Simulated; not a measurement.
Si3N4: a ladder of calculations

Cell of run 1: a structure deposited in the COD, taken as it stands.

Space group P31c (No. 159); a = 7.7809, c = 5.6407 Å, γ = 120.00°.

```csv
site,Wyckoff,site symmetry,x,y,z
Si1,6c,1,0.0808,0.5182,0.6898
Si7,6c,1,0.2506,0.1688,0.4741
N13,2a,3..,0.0000,0.0000,0.5000
N15,2b,3..,0.3333,0.6667,0.6368
N17,6c,1,0.6570,0.6142,0.4674
N23,6c,1,0.3102,0.3160,0.7279
```

One atom of each set is listed.

Relaxed positions (PBE, cell held):

Si1 (0.0824, 0.5120, 0.6903)
Si7 (0.2535, 0.1675, 0.4829)
N13 (0.0000, 0.0000, 0.4838)
N15 (0.3333, 0.6667, 0.6329)
N17 (0.6557, 0.6101, 0.4631)
N23 (0.3155, 0.3187, 0.7295)

All runs are DFT with the program (plane waves and PAW, scalar-relativistic unless spin–orbit coupling is named, Γ-centred meshes, Fermi–Dirac smearing where given) in this cell.

Run 1: PBE, atoms as given; 420 eV, 4×4×5 k-points, smearing 0.02 eV.
Run 2: PBE, atoms relaxed; 420 eV, 4×4×5 k-points, smearing 0.02 eV.
Run 3: r2SCAN, at the relaxed atoms; 500 eV, 4×4×5 k-points, smearing 0.02 eV.

```tsv
run	Si1 V_zz (η)	Si7 V_zz (η)	N13 V_zz (η)	N17 V_zz (η)	N23 V_zz (η)
1	2.08 (0.78)	-1.68 (0.29)	-5.17 (0.00)	-4.85 (0.14)	-4.48 (0.16)
2	-1.54 (0.98)	0.87 (0.72)	-5.57 (0.00)	-4.63 (0.12)	-4.47 (0.11)
3	?	?	?	?	?
```

V_zz in 10²¹ V/m²; 5 of the 6 sets of like atoms are followed.

Problem. Estimate the row of run 3.

Solution. Si1: -1.57 (0.99); Si7: 0.88 (0.75); N13: -5.68 (0.00); N17: -4.60 (0.12); N23: -4.51 (0.11). It lies nearest to run 2, from whose tensors on these sites it differs by 0.11 at most (largest principal value of the difference, on N13). Taken one at a time, the positions of the atoms (as given or relaxed) move the tensors on these sites by up to 2.16 (largest principal value of the change, on Si7), the functional (r2SCAN with its higher cutoff) by 0.11 (N13). On some sites the largest principal value moves to another axis from run to run, and the sign of V_zz can flip with it.

In run 1 the atoms aren't at the calculated equilibrium (largest force 1.9 eV/Å).

Timing: 3 timed runs behind this (inputs of 28 atoms) took 37 s to 1.7 min of wall time each, on one thread of Intel Xeon Platinum 8375C (Ice Lake). Launch command: `dft run input.yaml --threads 1 --pin off --max-ram 2560MiB --backend cpu --events-out ev --progress --plain --runs-dir out`. The hosts were shared, and the program was a development build.
